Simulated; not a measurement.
**InPt3, one cell by several methods**

```
In Pt
1.0
     3.98800    0.00000    0.00000
     0.00000    3.98800    0.00000
     0.00000    0.00000    3.98800
In Pt
1 3
Direct
  0.00000 0.00000 0.00000
  0.50000 0.50000 0.00000
  0.00000 0.50000 0.50000
  0.50000 0.00000 0.50000
```

Atom numbers follow the list: In1, Pt2, Pt3, Pt4.

The geometry is COD entry 9009698, unchecked; take it as a test cell.

Spin polarisation is left out, and whether a magnetic state lies lower isn't shown here.

No spin–orbit coupling, which matters for the heavy atoms here.

Levels of theory: DFT, PBE, PAW with the program's default frozen-core files, scalar-relativistic; DFT, PBE, all-electron LAPW, scalar-relativistic.

For PAW: a Γ-centred 10×10×10 k mesh, Fermi–Dirac smearing of 0.05 eV, cutoff 420 eV, no spin polarisation. LAPW targets a basis error of 0.5 meV/atom. The runs share mesh, smearing and spin set-up. Plane-wave (PAW) pressures include the program's estimate of the Pulay term.

Stress and pressure are positive in compression.

Levels count from the Fermi level.

PAW results:

| quantity | PAW |
| --- | --- |
| pressure (GPa) | 10.14 |
| highest filled level at M (eV) | -0.527 |
| lowest empty level at M (eV) | 1.518 |
| highest filled level at Γ (eV) | -0.839 |
| lowest empty level at Γ (eV) | 0.016 |
| highest filled level at X (eV) | -0.750 |
| lowest empty level at X (eV) | 0.518 |

Task: What does LAPW (all electrons) give for the same quantities?

Result: 
```
                      quantity    LAPW
                pressure (GPa)   10.12
highest filled level at M (eV)  -0.527
  lowest empty level at M (eV)   1.518
highest filled level at Γ (eV)  -0.840
  lowest empty level at Γ (eV)   0.017
highest filled level at X (eV)  -0.751
  lowest empty level at X (eV)   0.518
```

Of two timed runs behind this (inputs of 4 atoms), the shorter needed 22 s of wall time and the longer 70 s, on one thread (processor not recorded). Launch command: `dft run input.yaml --threads 1 --pin off --max-ram 3072MiB --backend cpu --events-out ev --progress --plain --runs-dir out`. The program was a development build.
